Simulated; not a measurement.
**ZrHg$_{3}$: distorted cells**

Method: DFT PBE, scalar-relativistic, plane waves, PAW.

Plane waves to 420 eV, a k mesh through Γ of 10×10×10 on the computed 4-atom cell and Gaussian smearing (0.10 eV); no spin polarisation.

Reference cell:

```
CELL_PARAMETERS angstrom
4.36520 0.00000 0.00000
0.00000 4.36520 0.00000
0.00000 0.00000 4.36520
ATOMIC_POSITIONS crystal
Zr 0.00000 0.00000 0.00000
Hg 0.00000 0.50000 0.50000
Hg 0.50000 0.00000 0.50000
Hg 0.50000 0.50000 0.00000
```

Each variant moves atoms of this cell by the vectors given, if any (Å), and then applies a symmetric strain (tensor components, Cartesian axes). The reference cell isn't relaxed at this level. Energies are per atom at zero smearing, counted from the lowest variant. Pressure is positive in compression.

1. strain (xx yy zz yz xz xy, %) 1.66 1.66 1.66 0.00 0.00 0.00
2. strain (xx yy zz yz xz xy, %) -1.74 -1.74 -1.74 0.00 0.00 0.00
3. strain (xx yy zz yz xz xy, %) 0.52 0.52 0.52 0.00 0.00 0.00
4. strain (xx yy zz yz xz xy, %) 0.91 0.91 0.91 0.00 0.00 0.00
5. strain (xx yy zz yz xz xy, %) 2.96 2.96 2.96 0.00 0.00 0.00

**Question.** Order the variants by energy, lowest first.

**Answer.** 1 (0.0 meV/atom), 4 (4.6 meV/atom), 5 (5.3 meV/atom), 3 (9.5 meV/atom), 2 (76.0 meV/atom). Neighbours within 1 meV/atom are level.

**Question.** Order them by pressure, highest first.

**Answer.** 2 (12.15 GPa), 3 (3.76 GPa), 4 (2.57 GPa), 1 (0.55 GPa), 5 (-2.41 GPa).

Spin–orbit coupling is left out, which can shift energies with elements as heavy as these.

Timing: 5 timed runs behind this (PBE single point; inputs of 4 atoms) took 4.9 to 7.4 s of wall time each (median 5.5 s), on one thread (processor not recorded). The program was a development build.
